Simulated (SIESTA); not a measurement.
The system is BaZn2As2.

```
Ba As Zn
1.0
    -2.05379    2.05379    6.81097
     2.05379   -2.05379    6.81097
     2.05379    2.05379   -6.81097
Ba As Zn
1 2 2
Cartesian
  0.0000 0.0000 0.0000
  0.0000 0.0000 4.9228
  0.0000 0.0000 8.6991
  2.0538 0.0000 3.4055
  0.0000 2.0538 3.4055
```

The cell is a database's computed one.

Base run:

* Program: SIESTA 5.4.2
* Functional: LDA
* Potentials or basis: PseudoDojo 0.4 standard (LDA files)
* Basis: DZP (energy shift 0.003 Ry; two zetas on semicore shells; d shell added on Ba)
* Grid cutoff: 800 Ry
* Energy shift: 0.003 Ry
* k mesh: 9 × 9 × 9
* Occupations: fermi-dirac, width 0.05 eV
* Spin: no spin polarisation

Its results: band gap on the k mesh none (metal or under the smearing width); pressure -2.9 GPa; largest force 0.283 eV/Å.

**Question.** The run is repeated on the same cell with these changes: functional from LDA to PBEsol; potentials or basis from PseudoDojo 0.4 standard (LDA files) to PseudoDojo 0.4 standard (PBEsol files). What comes out?

**Answer.** Band gap on the k mesh none (metal or under the smearing width); pressure -0.4 GPa; largest force 0.492 eV/Å.

Caveats: this set's barium file shifts pressures by up to 1 GPa against other sets; short orbitals over semicore shells can move pressures by several GPa; the valence orbitals were made in a potential fitted to the semicore shell under them, which widens gaps by tenths of an eV or more; spin-orbit coupling is left out, which moves the levels of the heavy elements; the basis of atomic orbitals isn't converged, which shifts pressures, moduli and gaps.

Wall-clock times with 5 atoms in the input: PBEsol band structure, 3.4 min; LDA band structure, 3.8 min. They ran on one thread of AMD EPYC 7R43 (Zen 3). Launch command of the longer: `siesta BaZn2As2.fdf > BaZn2As2.out 2>&1`. This isn't a like-for-like benchmark. The hosts were shared with other jobs.
